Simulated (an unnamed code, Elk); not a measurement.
Density of states of ZrRh

```
Zr Rh
1.0
     3.29500    0.00000    0.00000
     0.00000    3.29500    0.00000
     0.00000    0.00000    3.29500
Zr Rh
1 1
Direct
  0.50000 0.50000 0.50000
  0.00000 0.00000 0.00000
```

The cell is COD entry 1523579, as deposited and not checked against the literature; nothing was relaxed.

Spin polarisation is left out, and whether a magnetic state lies lower isn't shown here.

All numbers below come from DFT, PBE, all-electron APW+lo, Dirac cores, scalar-relativistic bands in Elk 11.2.3 with local patches.

Sampling and basis: a Γ-centred 9×9×9 k mesh, Fermi–Dirac smearing of 0.0272 eV, R·Kmax = 8 on the mean sphere radius, lmax = 10, no spin polarisation; the unnamed code's LAPW agrees with Elk's plain run of this crystal in finding no gap (where the two part, Elk's levels and gaps are left out).

States per eV and cell, averaged over 0.6 eV, from -7.3 to 5.9 eV, with energies (bin centres) from the Fermi level; empty bins are left out. The partial columns, the largest 4 alone, are parts inside the muffin-tin spheres by angular momentum, or the part between the spheres (interstitial), summed over atoms of an element.

```
E (eV)  total  Rh d  Zr d  interstitial  Rh p
  -7.1   0.01  0.00  0.00          0.00  0.00
  -6.5   0.08  0.00  0.00          0.04  0.00
  -5.9   0.18  0.00  0.00          0.10  0.00
  -5.3   0.31  0.02  0.01          0.17  0.01
  -4.8   1.51  0.48  0.16          0.59  0.02
  -4.2   3.50  1.61  0.38          1.12  0.05
  -3.6   3.53  2.05  0.40          0.88  0.05
  -3.0   4.14  2.77  0.43          0.79  0.04
  -2.4   4.10  2.87  0.29          0.73  0.07
  -1.9   2.20  1.23  0.20          0.53  0.10
  -1.3   0.88  0.36  0.11          0.27  0.06
  -0.7   0.67  0.29  0.14          0.16  0.03
  -0.1   1.77  0.73  0.47          0.40  0.07
   0.5   2.77  0.88  0.98          0.67  0.12
   1.0   2.74  0.66  1.16          0.68  0.12
   1.6   2.29  0.37  1.16          0.56  0.10
   2.2   1.35  0.17  0.80          0.29  0.05
   2.8   1.03  0.15  0.61          0.20  0.03
   3.3   2.15  0.33  1.42          0.32  0.03
   3.9   1.84  0.31  1.20          0.27  0.02
   4.5   0.50  0.08  0.29          0.09  0.01
   5.1   0.65  0.05  0.36          0.14  0.04
   5.7   0.99  0.06  0.52          0.24  0.07
```

(1) Which of the resolved shells contributes most within 0.3 eV of the Fermi level?

(2) Where is the centre of the filled Rh d states between -15 eV and the top of the filled states?

## Answers

(1) Rh d, with 38 % of all states there; Zr d follows with 28 %.

(2) -2.88 eV from the Fermi level.

Wall time of the runs with 2 atoms in the input: unnamed code, 31 s on one thread (processor not recorded). The times give a sense of scale. Some hosts were shared, so the times are rough. The unnamed code was a development build.
